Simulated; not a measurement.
Here is a calculation.

input

```
crystal:
  lattice:
    - [1.9998985427, 1.154641962, 3.1223286876]
    - [-1.9998985427, 1.154641962, 3.1223286876]
    - [0.0, -2.309283924, 3.1223286876]
  atoms:
    - { symbol: Bi, position: [0.007272, 0.007272, 0.007272] }
    - { symbol: O, position: [0.267728, 0.267728, 0.267728] }
hamiltonian:
  xc: hse06
  pseudopotentials: { kind: paw }
kpoints:
  mp_grid: { grid: [4, 4, 4] }
scf:
  occupations: { method: fermi_dirac, width: 0.05 }
output:
  forces: true
  stress: true
  eigenvalues: true
relax:
  f_tol: 0.01
  max_steps: 40
  cell: { stress_tol: 0.05 }
```

(1) Predict the band gap on the k mesh.

(2) What does it give for the relaxed volume?

Results:

(1) none (metal or under the smearing width).

(2) 21.02 Å³/atom.

Caveat: the k mesh is coarse (spacing up to 0.48 Å⁻¹), so the values aren't converged, least of all with exact exchange; spin-orbit coupling is left out, which moves the levels of the heavy elements; an odd number of electrons without spin polarisation forces a metal; a magnetic or distorted state may lie lower; the PAW data sets come from PBE, with cores solved anew for the run's functional, which leaves a small shift of forces and pressure.

The HSE06 cell relaxation behind this (2 atoms in its input) took 86 s of wall time on one NVIDIA H100 GPU, with 2 threads of AMD EPYC 7R13 (Zen 3). The host was shared, so the time is rough. The program was a development build.
